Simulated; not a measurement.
## ZnSeO3: a ladder of calculations

Cell of run 1: a Materials Project structure (computed, not necessarily an observed phase), atoms as given.

Space group Pnma (No. 62); a = 6.0040, b = 7.8105, c = 5.1358 Å.

| site | Wyckoff | site symmetry | x | y | z |
| --- | --- | --- | --- | --- | --- |
| Zn | 4b | -1 | 0.0000 | 0.5000 | 0.5000 |
| Se | 4c | .m. | 0.9716 | 0.7500 | 0.0153 |
| O9 | 8d | 1 | 0.1889 | 0.4219 | 0.8664 |
| O17 | 4c | .m. | 0.0783 | 0.2500 | 0.3199 |

One atom of each set is listed.

All runs are DFT with the program (plane waves and PAW, scalar-relativistic unless spin–orbit coupling is named, Γ-centred meshes, Fermi–Dirac smearing where given) in this cell.

Run 1: PBE, atoms as given; 420 eV, 4×3×4 k-points, smearing 0.02 eV.
Run 2: r2SCAN, atoms as given; 500 eV, 4×3×4 k-points, smearing 0.02 eV.
Run 3: PBE, gradients read without the response of the cores, atoms as given; 420 eV, 4×3×4 k-points, smearing 0.02 eV.

| run | Zn V_zz (η) | Se V_zz (η) | O9 V_zz (η) | O17 V_zz (η) |
| --- | --- | --- | --- | --- |
| 1 | -4.13 (0.57) | -32.8 (0.11) | 12.50 (0.71) | 13.16 (0.68) |
| 2 | -4.25 (0.56) | -35.1 (0.10) | 13.38 (0.65) | 14.03 (0.63) |
| 3 | ? | ? | ? | ? |

V_zz in 10²¹ V/m².

Q: Estimate the row of run 3.

A: Zn: -3.95 (0.55); Se: -31.6 (0.11); O9: 12.83 (0.70); O17: 13.51 (0.68). It lies nearest to run 1, from whose tensors on these sites it differs by 1.16 at most (largest principal value of the difference, on Se). Taken one at a time, the functional (r2SCAN with its higher cutoff) moves the tensors on these sites by up to 2.29 (largest principal value of the change, on Se), the response of the cores by 1.16 (Se).

With these PAW files V_zz is typically within 2 to 3 % of all-electron values, but misses above 10 % occur on Zn. In run 2 the atoms aren't at the calculated equilibrium (largest force 0.94 eV/Å). The cell isn't the equilibrium one in run 2 (calculated pressure -7 GPa), and the entry's cell may itself be off.

Time and hardware: 3 timed runs behind this (inputs of 20 atoms) took 52 s to 1.9 min of wall time each, on one thread of Arm Neoverse V1. Launch command: `dft run input.yaml --threads 1 --pin off --max-ram 2560MiB --backend cpu --events-out ev --progress --plain --runs-dir out`. The hosts were shared, so the times are rough. The program was a development build.
